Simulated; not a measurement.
## Ideal shear of a crystal plane in ZnSe

Level of theory: DFT PBE, scalar-relativistic, plane waves, PAW. Settings: plane waves to 420 eV, k-mesh 8×8×3 (Γ-centred), Gaussian smearing 0.05 eV. No spin polarisation. Energies are free energies at this smearing, counted from the undisturbed cell; pressure is positive in compression.

Zero of the scan (relaxed at this level):

```xyz
6
Lattice="2.8659 -2.8659 0.0000 2.8659 0.0000 -2.8659 5.7318 5.7318 5.7318" Properties=species:S:1:pos:R:3 pbc="T T T"
Zn    4.5379    4.5379    4.5379
Zn    4.5379    1.6720    1.6720
Zn    4.5379   -1.1939   -1.1939
Se    8.8368    3.1049    3.1049
Se    3.1049    3.1049    3.1049
Se    3.1049    0.2390    0.2390
```

The cut lies on the cell's a–b face, a (1 -1 1) plane (indices in the standard cell, whose axes needn't be the Cartesian ones shown) of area 14.23 Å², between layers 2.48 Å apart. Vector c is tilted by f times 1·a + 1·b (length 7.020 Å) with the atoms' Cartesian places fixed: one unrelaxed fault a cell. The traction is dγ/du, the slope of γ against the slip u in Å.

```
     f  γ (mJ/m²) traction (GPa)
0.0000          0             0.0
0.0833        112             4.0
0.1667        464             7.6
0.2500        904             6.3
0.3333       1099             0.0
0.4167        969            -3.5
0.5000        790            -2.2
0.5833        737             0.2
0.6667        764             0.0
0.7500        665            -3.6
0.8333        376            -5.6
0.9167        100            -3.4
```

Q: Read off the first barrier and the stress needed to climb it, and compare with Frenkel's sinusoid.

A: The first sampled maximum lies at f = 0.333, a slip of 2.34 Å, with γ ≈ 1099 mJ/m², which stands in for the unstable fault energy γ_us, and the steepest sampled slope before it is 7.6 GPa. A sinusoid γ = γ_us sin²(πu/λ) with its maximum there has λ = 4.68 Å and a largest slope πγ_us/λ = 7.4 GPa (1 mJ/m² per Å = 0.01 GPa). The stand-in is too high: a rotation axis of order three or more passes through this point, so the curvature is the same in every direction of the plane and the point is a peak of the γ-surface, which slip goes round.

Q: Is there a metastable fault on this line?

A: The samples dip to a local minimum of 737 mJ/m² at f = 0.583. It lies off the rotation axes, between two maxima that lie on them, so it is most likely the pass between two peaks of the γ-surface: a saddle for slip across the line, a better estimate of γ_us, and no metastable fault.

The cut is rigid; relaxing the faces lowers these energies and usually the stresses.

Cost: 12 runs of about 4.1 core-minutes in all, on Intel Xeon 6975P-C (Granite Rapids) (shared hosts).